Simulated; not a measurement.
## Notes on Ag3SI

```
Ag S I
1.0
     4.91414    0.00000    0.00000
     0.00000    4.91414    0.00000
     0.00000    0.00000    4.91414
Ag S I
3 1 1
Cartesian
  2.6045 4.3711 0.0860
  0.0860 2.6045 4.3711
  4.3711 0.0860 2.6045
  0.1568 0.1568 0.1568
  2.4571 2.4571 2.4571
```

The numbers come from plane-wave PAW DFT: r2SCAN, no spin polarisation, 500 eV, 5×5×5 Γ-centred k points, fermi-dirac occupations (width 0.1 eV). Nothing was relaxed.

- Forces: The largest is on S4: 0.15 eV/Å, components (0.09, 0.09, 0.09). It makes 68° with the line to a nearest neighbour, Ag1 at 2.55 Å.
- Stress: The pressure is 0.0 GPa (compression positive), so with the atoms held at these fractions the cell is close to zero pressure.
- Contacts: Ag–S at 2.55 Å: least valence density 0.39 e/Å³ and ELF 0.26 there. I–Ag at 3.05 Å: least valence density 0.20 e/Å³ and ELF 0.18 there. Both are smooth PAW fields, read partly inside the augmentation spheres.
- Formation energy: -0.17 eV an atom against the elements' usual phases (free molecules for gases, crystals otherwise, with no correction for O₂ or N₂), so it is bound against them; other compounds may still compete. Relaxing would lower it.
- Charges: Bader charges in e: Ag +0.39, S -0.76, I -0.40. In the mean Ag gives up most and S takes most.
- Electronic structure: The gap is 1.02 eV, indirect (the least direct gap found is 1.47 eV). A semilocal functional usually gives too small a gap.

Origin: a database entry at a rescaled volume. Caveats: no spin-orbit coupling, which can shift this gap by tenths of an eV.

The run behind this (5 atoms in its input) took 1.7 min (wall time) on one thread (processor not recorded). The program was a development build.
